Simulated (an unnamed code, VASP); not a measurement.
## One calculation of Mg2Ge, two programs

```
Mg Ge
1.0
     0.00000    3.18900    3.18900
     3.18900    0.00000    3.18900
     3.18900    3.18900    0.00000
Mg Ge
2 1
Direct
  0.25000 0.25000 0.25000
  0.75000 0.75000 0.75000
  0.00000 0.00000 0.00000
```

Alike in both runs: task single point; functional PBEsol; k mesh 6 × 6 × 6; occupations gaussian, width 0.1 eV; no spin polarisation.

```csv
,VASP,unnamed code
version,VASP 6.6.1,unnamed code
potentials or method,"VASP PAW PBE potentials, release 64 (Mg, Ge_d)","scalar-relativistic, plane waves, PAW"
plane-wave cutoff (eV),520,420
valence electrons in the cell,18,34
```

|  | VASP | unnamed code | unnamed code less VASP |
| --- | --- | --- | --- |
| gap on the k mesh at the Fermi level (eV) | 0.08 | 0.08 | +0.001 |
| least direct gap on the mesh (eV) | 1.00 | 0.99 | -0.005 |
| pressure (GPa) | -0.6 | -0.4 | +0.16 |

The functional is the same, so the differences come from potentials, cutoffs and numerics. The two sets of potentials don't hold the same shells in valence.

Caveats: the PAW data sets were made with another functional, which shifts forces and pressure a little (VASP). A hybrid or GW would open this gap; PBEsol tends to underestimate it. A k mesh can miss the band edges.

Cost of the runs:

|  | VASP | unnamed code |
| --- | --- | --- |
| wall time | not given | 0.34 s |
| run on | 1 core | 2 threads |
| processor | Intel Xeon Platinum 8488C (Sapphire Rapids) | AMD EPYC 9R45 (Zen 5) |
| launch command | `mpirun -np 1 vasp_std > vasp.out` | `dft run input.yaml --threads 2 --pin off --max-ram 5120MiB --backend cpu --events-out ev --progress --plain --runs-dir out` |

Each run was timed once on a host shared with other jobs, which can slow it. A run may also have computed things that aren't shown. The unnamed code was a development build. These times show the scale of the cost.
